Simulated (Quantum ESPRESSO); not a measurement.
# TaS2 (P-3m1) in Quantum ESPRESSO: notebook

One crystal, TaS2, is run at these levels: LDA, r2SCAN; tasks: band structure, single point, equation of state.

Everything below comes from runs of Quantum ESPRESSO 7.5. Logs are shortened: lines on timing, memory, paths and dates and some standing lists are left out, and cuts for length are marked.

## (1) The crystal as given

Symmetry: P-3m1, No. 164, trigonal system. Conventional cell: a = 3.350 Å, b = 3.350 Å, c = 5.860 Å, α = 90.00°, β = 90.00°, γ = 120.00°. Around Ta (site symmetry -3m) lie 6 S at 2.43 Å. Around S (site symmetry 3m) lie 3 Ta at 2.43 Å.

## (2) Band structure, LDA

pw.in

```
&CONTROL
  calculation = 'scf'
  prefix = 'pwscf'
  outdir = './tmp'
  pseudo_dir = './pseudo'
  tprnfor = .true.
  tstress = .true.
  disk_io = 'low'
/
&SYSTEM
  ibrav = 0
  A = 3.35
  nat = 3
  ntyp = 2
  ecutwfc = 58
  nbnd = 19
  occupations = 'smearing'
  smearing = 'fd'
  degauss = 0.00367493
/
&ELECTRONS
  conv_thr = 6d-10
  electron_maxstep = 120
  mixing_beta = 0.5
/
ATOMIC_SPECIES
Ta   180.9479 Ta.upf
S     32.0600 S.upf
CELL_PARAMETERS alat
   1.0000000000    0.0000000000    0.0000000000
  -0.5000000000    0.8660254038    0.0000000000
   0.0000000000    0.0000000000    1.7492537313
ATOMIC_POSITIONS alat
Ta     0.0000000000    0.0000000000    0.0000000000
S      0.5000000000    0.2886751346    1.3119402985
S      0.0000000000    0.5773502692    0.4373134328
K_POINTS automatic
9 9 5 0 0 0
```

pp_density.in

```
&INPUTPP
  prefix = 'pwscf'
  outdir = './tmp'
  filplot = 'density.dat'
  plot_num = 0
/
&PLOT
  nfile = 1
  filepp(1) = 'density.dat'
  iflag = 3
  output_format = 6
  fileout = 'density.cube'
/
```

pp_potential.in

```
&INPUTPP
  prefix = 'pwscf'
  outdir = './tmp'
  filplot = 'potential.dat'
  plot_num = 11
/
&PLOT
  nfile = 1
  filepp(1) = 'potential.dat'
  iflag = 3
  output_format = 6
  fileout = 'potential.cube'
/
```

pp_elf.in

```
&INPUTPP
  prefix = 'pwscf'
  outdir = './tmp'
  filplot = 'elf.dat'
  plot_num = 8
/
&PLOT
  nfile = 1
  filepp(1) = 'elf.dat'
  iflag = 3
  output_format = 6
  fileout = 'elf.cube'
/
```

bands.in

```
&CONTROL
  calculation = 'bands'
  prefix = 'pwscf'
  outdir = './tmp'
  pseudo_dir = './pseudo'
  disk_io = 'low'
  verbosity = 'high'
/
&SYSTEM
  ibrav = 0
  A = 3.35
  nat = 3
  ntyp = 2
  ecutwfc = 58
  nbnd = 19
  occupations = 'smearing'
  smearing = 'fd'
  degauss = 0.00367493
/
&ELECTRONS
  conv_thr = 1d-08
  electron_maxstep = 120
  mixing_beta = 0.5
  diago_full_acc = .true.
/
ATOMIC_SPECIES
Ta   180.9479 Ta.upf
S     32.0600 S.upf
CELL_PARAMETERS alat
   1.0000000000    0.0000000000    0.0000000000
  -0.5000000000    0.8660254038    0.0000000000
   0.0000000000    0.0000000000    1.7492537313
ATOMIC_POSITIONS alat
Ta     0.0000000000    0.0000000000    0.0000000000
S      0.5000000000    0.2886751346    1.3119402985
S      0.0000000000    0.5773502692    0.4373134328
K_POINTS crystal
60
 0.0000000000  0.0000000000  0.0000000000 1
 0.0625000000  0.0000000000  0.0000000000 1
 0.1250000000  0.0000000000  0.0000000000 1
 0.1875000000  0.0000000000  0.0000000000 1
 0.2500000000  0.0000000000  0.0000000000 1
 0.3125000000  0.0000000000  0.0000000000 1
 0.3750000000  0.0000000000  0.0000000000 1
 0.4375000000  0.0000000000  0.0000000000 1
 0.5000000000  0.0000000000  0.0000000000 1
 0.4583333333  0.0833333333  0.0000000000 1
 0.4166666667  0.1666666667  0.0000000000 1
 0.3750000000  0.2500000000  0.0000000000 1
 0.3333333333  0.3333333333  0.0000000000 1
 0.2962962963  0.2962962963  0.0000000000 1
 0.2592592593  0.2592592593  0.0000000000 1
 0.2222222222  0.2222222222  0.0000000000 1
 0.1851851852  0.1851851852  0.0000000000 1
 0.1481481481  0.1481481481  0.0000000000 1
 0.1111111111  0.1111111111  0.0000000000 1
 0.0740740741  0.0740740741  0.0000000000 1
 0.0370370370  0.0370370370  0.0000000000 1
 0.0000000000  0.0000000000  0.0000000000 1
 0.0000000000  0.0000000000  0.1250000000 1
 0.0000000000  0.0000000000  0.2500000000 1
 0.0000000000  0.0000000000  0.3750000000 1
 0.0000000000  0.0000000000  0.5000000000 1
 0.0625000000  0.0000000000  0.5000000000 1
 0.1250000000  0.0000000000  0.5000000000 1
 0.1875000000  0.0000000000  0.5000000000 1
 0.2500000000  0.0000000000  0.5000000000 1
 0.3125000000  0.0000000000  0.5000000000 1
 0.3750000000  0.0000000000  0.5000000000 1
 0.4375000000  0.0000000000  0.5000000000 1
 0.5000000000  0.0000000000  0.5000000000 1
 0.4666666667  0.0666666667  0.5000000000 1
 0.4333333333  0.1333333333  0.5000000000 1
 0.4000000000  0.2000000000  0.5000000000 1
 0.3666666667  0.2666666667  0.5000000000 1
 0.3333333333  0.3333333333  0.5000000000 1
 0.3030303030  0.3030303030  0.5000000000 1
 0.2727272727  0.2727272727  0.5000000000 1
 0.2424242424  0.2424242424  0.5000000000 1
 0.2121212121  0.2121212121  0.5000000000 1
 0.1818181818  0.1818181818  0.5000000000 1
 0.1515151515  0.1515151515  0.5000000000 1
 0.1212121212  0.1212121212  0.5000000000 1
 0.0909090909  0.0909090909  0.5000000000 1
 0.0606060606  0.0606060606  0.5000000000 1
 0.0303030303  0.0303030303  0.5000000000 1
 0.0000000000  0.0000000000  0.5000000000 1
 0.5000000000  0.0000000000  0.5000000000 1
 0.5000000000  0.0000000000  0.3750000000 1
 0.5000000000  0.0000000000  0.2500000000 1
 0.5000000000  0.0000000000  0.1250000000 1
 0.5000000000  0.0000000000  0.0000000000 1
 0.3333333333  0.3333333333  0.0000000000 1
 0.3333333333  0.3333333333  0.1250000000 1
 0.3333333333  0.3333333333  0.2500000000 1
 0.3333333333  0.3333333333  0.3750000000 1
 0.3333333333  0.3333333333  0.5000000000 1
```

Potentials or basis: PseudoDojo 0.4.1 SR LDA standard.

On the command line:

```
OMP_NUM_THREADS=1 pw.x -in pw.in > pw.out
OMP_NUM_THREADS=1 pp.x -in pp_density.in > pp_density.out
OMP_NUM_THREADS=1 pp.x -in pp_potential.in > pp_potential.out
OMP_NUM_THREADS=1 pp.x -in pp_elf.in > pp_elf.out
OMP_NUM_THREADS=1 pw.x -in bands.in > bands.out
```

pw.out:

```text
This program is part of the open-source Quantum ESPRESSO suite
     for quantum simulation of materials; please cite
[... 9 lines left out ...]
     --------------------
     sticks:   dense  smooth     PW     G-vecs:    dense   smooth      PW
     Sum         649     649    199                22937    22937    3755

     Using Slab Decomposition

     bravais-lattice index     =            0
     lattice parameter (alat)  =       6.3306  a.u.
     unit-cell volume          =     384.3390 (a.u.)^3
     number of atoms/cell      =            3
     number of atomic types    =            2
     number of electrons       =        25.00
     number of Kohn-Sham states=           19
     kinetic-energy cutoff     =      58.0000  Ry
     charge density cutoff     =     232.0000  Ry
     scf convergence threshold =      6.0E-10
     mixing beta               =       0.5000
     number of iterations used =            8  plain     mixing
     Exchange-correlation= SLA  PW   NOGX NOGC
                           (   1   4   0   0   0   0   0)

     celldm(1)=   6.330583  celldm(2)=   0.000000  celldm(3)=   0.000000
     celldm(4)=   0.000000  celldm(5)=   0.000000  celldm(6)=   0.000000

     crystal axes: (cart. coord. in units of alat)
               a(1) = (   1.000000   0.000000   0.000000 )
               a(2) = (  -0.500000   0.866025   0.000000 )
               a(3) = (   0.000000   0.000000   1.749254 )

     reciprocal axes: (cart. coord. in units 2 pi/alat)
               b(1) = (  1.000000  0.577350 -0.000000 )
               b(2) = (  0.000000  1.154701  0.000000 )
               b(3) = (  0.000000 -0.000000  0.571672 )

     PseudoPot. # 1 for Ta read from file:
     Ta.upf
     Pseudo is Norm-conserving + core correction, Zval = 13.0
     Generated using ONCVPSP code by D. R. Hamann
     Using radial grid of 1432 points,  8 beta functions with:
                l(1) =   0
                l(2) =   0
                l(3) =   1
                l(4) =   1
                l(5) =   2
                l(6) =   2
                l(7) =   3
                l(8) =   3

     PseudoPot. # 2 for S  read from file:
     S.upf
     Pseudo is Norm-conserving + core correction, Zval =  6.0
     Generated using ONCVPSP code by D. R. Hamann
     Using radial grid of 1132 points,  6 beta functions with:
                l(1) =   0
                l(2) =   0
                l(3) =   1
                l(4) =   1
                l(5) =   2
                l(6) =   2

     atomic species   valence    mass     pseudopotential
     Ta               13.00   180.94790     Ta( 1.00)
     S                 6.00    32.06000     S ( 1.00)

     12 Sym. Ops., with inversion, found

   Cartesian axes

     site n.     atom                  positions (alat units)
         1        Ta     tau(   1) = (   0.0000000   0.0000000   0.0000000  )
         2        S      tau(   2) = (   0.5000000   0.2886751   1.3119403  )
         3        S      tau(   3) = (   0.0000000   0.5773503   0.4373134  )

     number of k points=    50  Fermi-Dirac smearing, width (Ry)=  0.0037
                       cart. coord. in units 2pi/alat
        k(    1) = (   0.0000000   0.0000000   0.0000000), wk =   0.0049383
        k(    2) = (   0.0000000   0.0000000   0.1143345), wk =   0.0098765
        k(    3) = (   0.0000000   0.0000000   0.2286689), wk =   0.0098765
        k(    4) = (   0.0000000   0.1283001   0.0000000), wk =   0.0296296
        k(    5) = (   0.0000000   0.1283001   0.1143345), wk =   0.0296296
        k(    6) = (   0.0000000   0.1283001   0.2286689), wk =   0.0296296
[... 42 lines left out ...]
        k(   49) = (  -0.2222222   0.5132002  -0.1143345), wk =   0.0592593
        k(   50) = (  -0.2222222   0.5132002  -0.2286689), wk =   0.0592593

     Dense  grid:    22937 G-vectors     FFT dimensions: (  32,  32,  54)

     Initial potential from superposition of free atoms

     starting charge      24.9992, renormalised to      25.0000
     Starting wfcs are   18 randomized atomic wfcs +    1 random wfcs

     Self-consistent Calculation

     iteration #  1     ecut=    58.00 Ry     beta= 0.50
     Davidson diagonalization with overlap
     ethr =  1.00E-02,  avg # of iterations =  5.0

     Threshold (ethr) on eigenvalues was too large:
     Diagonalizing with lowered threshold

     Davidson diagonalization with overlap
     ethr =  4.62E-04,  avg # of iterations =  2.1

     total energy              =    -174.77505721 Ry
     estimated scf accuracy    <       0.12339712 Ry

     iteration #  2     ecut=    58.00 Ry     beta= 0.50
     Davidson diagonalization with overlap
     ethr =  4.94E-04,  avg # of iterations =  2.0

     total energy              =    -174.78731238 Ry
     estimated scf accuracy    <       0.05093871 Ry

     iteration #  3     ecut=    58.00 Ry     beta= 0.50
     Davidson diagonalization with overlap
     ethr =  2.04E-04,  avg # of iterations =  2.6

     total energy              =    -174.79954260 Ry
     estimated scf accuracy    <       0.02334125 Ry

     iteration #  4     ecut=    58.00 Ry     beta= 0.50
     Davidson diagonalization with overlap
     ethr =  9.34E-05,  avg # of iterations =  1.3

     total energy              =    -174.80249477 Ry
     estimated scf accuracy    <       0.00055515 Ry

     iteration #  5     ecut=    58.00 Ry     beta= 0.50
     Davidson diagonalization with overlap
     c_bands:  1 eigenvalues not converged
     ethr =  2.22E-06,  avg # of iterations =  6.2

     total energy              =    -174.80255906 Ry
     estimated scf accuracy    <       0.00009306 Ry

     iteration #  6     ecut=    58.00 Ry     beta= 0.50
     Davidson diagonalization with overlap
     ethr =  3.72E-07,  avg # of iterations =  1.9

     total energy              =    -174.80257627 Ry
     estimated scf accuracy    <       0.00000105 Ry

     iteration #  7     ecut=    58.00 Ry     beta= 0.50
     Davidson diagonalization with overlap
     ethr =  4.18E-09,  avg # of iterations =  3.7

     total energy              =    -174.80257684 Ry
     estimated scf accuracy    <       0.00000007 Ry

     iteration #  8     ecut=    58.00 Ry     beta= 0.50
     Davidson diagonalization with overlap
     ethr =  2.93E-10,  avg # of iterations =  3.0

     total energy              =    -174.80257686 Ry
     estimated scf accuracy    <          7.1E-09 Ry

     iteration #  9     ecut=    58.00 Ry     beta= 0.50
     Davidson diagonalization with overlap
     ethr =  2.83E-11,  avg # of iterations =  2.1

     total energy              =    -174.80257686 Ry
     estimated scf accuracy    <          9.3E-10 Ry

     iteration # 10     ecut=    58.00 Ry     beta= 0.50
     Davidson diagonalization with overlap
     ethr =  3.73E-12,  avg # of iterations =  2.2

     End of self-consistent calculation

          k = 0.0000 0.0000 0.0000 (  2901 PWs)   bands (ev):

   -58.3624 -24.8437 -24.8066 -24.8066  -4.7238  -2.6149   3.3651   6.1127
     6.1127   9.0673   9.6114   9.6114  10.3446  10.3446  10.5795  14.4376
    14.4376  15.4919  15.7195

          k = 0.0000 0.0000 0.1143 (  2889 PWs)   bands (ev):

   -58.3624 -24.8438 -24.8066 -24.8066  -4.6440  -2.7820   3.7155   6.1224
     6.1224   8.1990   9.5620   9.5620  10.3345  10.3345  11.1046  14.5786
    14.5786  15.4890  16.2629

          k = 0.0000 0.0000 0.2287 (  2865 PWs)   bands (ev):

   -58.3624 -24.8439 -24.8066 -24.8066  -4.4841  -3.0722   4.4671   6.1384
     6.1384   7.0070   9.4848   9.4848  10.3176  10.3176  11.5267  14.8210
    14.8210  15.7197  17.1331

          k = 0.0000 0.1283 0.0000 (  2877 PWs)   bands (ev):

   -58.3609 -24.8433 -24.8366 -24.8149  -4.5301  -2.6254   3.5967   5.8186
     6.2158   8.3168   8.9301   9.1839  10.3465  11.0561  11.0611  14.0412
    14.4160  16.4054  16.5822

          k = 0.0000 0.1283 0.1143 (  2888 PWs)   bands (ev):

   -58.3609 -24.8433 -24.8366 -24.8149  -4.4528  -2.7737   3.8988   5.7998
     6.2070   8.1689   8.5678   8.9547  10.4123  11.0627  11.5466  14.1916
    14.3391  16.2843  17.1064

          k = 0.0000 0.1283 0.2287 (  2867 PWs)   bands (ev):

   -58.3609 -24.8433 -24.8367 -24.8149  -4.2922  -3.0457   4.6145   5.5689
     6.2259   7.6347   8.1929   8.8804  10.4581  11.0503  12.0079  14.2473
    14.5700  16.5045  17.6597

          k = 0.0000 0.2566 0.0000 (  2877 PWs)   bands (ev):

   -58.3569 -24.9348 -24.8358 -24.8188  -4.0047  -2.6486   4.2145   5.3958
     6.4019   6.4821   8.2789   8.8229   9.9895  11.7217  11.7885  14.3927
    14.6331  17.3492  17.8155

          k = 0.0000 0.2566 0.1143 (  2875 PWs)   bands (ev):

   -58.3569 -24.9347 -24.8358 -24.8189  -3.9489  -2.7301   4.2351   5.5533
     6.3251   6.3610   8.3612   8.8233   9.8623  11.8394  12.2536  14.0961
    14.3721  16.8853  17.4786
[... 223 lines left out ...]
          k =-0.1111 0.3208-0.2287 (  2865 PWs)   bands (ev):

   -58.3539 -24.9929 -24.8630 -24.8052  -3.3244  -2.9421   4.6264   5.1936
     5.9921   6.6478   7.3786   8.0163  10.4995  11.4024  12.8477  14.1154
    14.7645  17.5563  17.8175

          k =-0.1111 0.4491-0.1143 (  2860 PWs)   bands (ev):

   -58.3502 -25.0696 -24.8896 -24.7883  -2.9429  -2.6470   4.0725   5.2778
     6.0052   6.2353   7.1809   7.4016  10.3845  11.9812  13.0428  14.5106
    16.1340  16.6172  17.3763

          k =-0.1111 0.4491-0.2287 (  2862 PWs)   bands (ev):

   -58.3502 -25.0696 -24.8895 -24.7884  -2.9984  -2.5740   3.9731   4.9512
     6.1493   6.4155   7.3780   7.6238  10.1551  12.0072  13.0251  14.3429
    15.8308  16.5503  16.7769

          k =-0.2222 0.5132-0.1143 (  2862 PWs)   bands (ev):

   -58.3483 -25.0641 -24.9508 -24.7795  -2.7059  -2.4824   4.1021   4.9972
     5.7479   6.3890   6.5705   7.2929  11.1351  11.9560  12.8207  14.2219
    15.7010  16.4705  18.0362

          k =-0.2222 0.5132-0.2287 (  2869 PWs)   bands (ev):

   -58.3483 -25.0641 -24.9508 -24.7796  -2.7599  -2.4233   4.0949   4.8734
     5.8381   6.3238   6.7661   7.3745  10.8241  11.8109  12.7818  14.3136
    16.2559  16.7186  17.6307

     the Fermi energy is    10.3317 ev

!    total energy              =    -174.80257686 Ry
     estimated scf accuracy    <          6.6E-12 Ry
     smearing contrib. (-TS)   =      -0.00112870 Ry
     internal energy E=F+TS    =    -174.80144816 Ry

     The total energy is F=E-TS. E is the sum of the following terms:
     one-electron contribution =     -62.39165844 Ry
     hartree contribution      =      40.45988821 Ry
     xc contribution           =     -42.16529171 Ry
     ewald contribution        =    -110.70438622 Ry

     convergence has been achieved in  10 iterations

     Forces acting on atoms (cartesian axes, Ry/au):

     atom    1 type  1   force =     0.00000000    0.00000000    0.00000000
     atom    2 type  2   force =     0.00000000    0.00000000   -0.02747549
     atom    3 type  2   force =     0.00000000   -0.00000000    0.02747549

     Total force =     0.038856     Total SCF correction =     0.000005

     Computing stress (Cartesian axis) and pressure

          total   stress  (Ry/bohr**3)                   (kbar)     P=        8.40
  -0.00005742   0.00000000   0.00000000           -8.45        0.00        0.00
   0.00000000  -0.00005742  -0.00000000            0.00       -8.45       -0.00
   0.00000000  -0.00000000   0.00028613            0.00       -0.00       42.09

=------------------------------------------------------------------------------=
   JOB DONE.
=------------------------------------------------------------------------------=
```

It took 62 s on 1 thread of Arm Neoverse V2, shared host; peak memory 0.1 GiB.

Results:

* Free energy: -2378.3102 eV
* Pressure: 0.8 GPa
* Largest force: 0.706 eV/Å
* Band gap on the k mesh: none (metal or under the smearing width)

Forces in eV/Å, atoms in the order of the input:
```
Ta   0.000  0.000  0.000
S    0.000  0.000 -0.706
S    0.000  0.000  0.706
```

Stress tensor (GPa, compression positive):
```
-0.84  0.00  0.00
 0.00 -0.84  0.00
 0.00  0.00  4.21
```

Levels at the corners of the path, in eV from the Fermi level:
| point | band 9 | band 10 | band 11 | band 12 | band 13 | band 14 | band 15 | band 16 |
| --- | --- | --- | --- | --- | --- | --- | --- | --- |
| Γ | -4.22 | -1.26 | -0.72 | -0.72 | 0.01 | 0.01 | 0.25 | 4.11 |
| M | -4.46 | -4.05 | -3.40 | -2.20 | -0.79 | 2.42 | 2.96 | 4.41 |
| K | -5.47 | -3.74 | -3.74 | -3.12 | 1.13 | 2.13 | 2.13 | 4.14 |
| Γ | -4.22 | -1.26 | -0.72 | -0.72 | 0.01 | 0.01 | 0.25 | 4.11 |
| A | -4.19 | -3.57 | -0.86 | -0.86 | -0.02 | -0.02 | 1.25 | 4.53 |
| L | -4.34 | -4.19 | -2.16 | -1.91 | -1.25 | 2.41 | 2.95 | 4.34 |
| H | -5.44 | -3.74 | -3.48 | -3.48 | 1.22 | 1.44 | 1.44 | 5.08 |
| A | -4.19 | -3.57 | -0.86 | -0.86 | -0.02 | -0.02 | 1.25 | 4.53 |
| L | -4.34 | -4.19 | -2.16 | -1.91 | -1.25 | 2.41 | 2.95 | 4.34 |
| M | -4.46 | -4.05 | -3.40 | -2.20 | -0.79 | 2.42 | 2.96 | 4.41 |
| K | -5.47 | -3.74 | -3.74 | -3.12 | 1.13 | 2.13 | 2.13 | 4.14 |
| H | -5.44 | -3.74 | -3.48 | -3.48 | 1.22 | 1.44 | 1.44 | 5.08 |

Caveat: spin-orbit coupling is left out, which moves the levels of the heavy elements.

(Continued in part 2 of 3.)
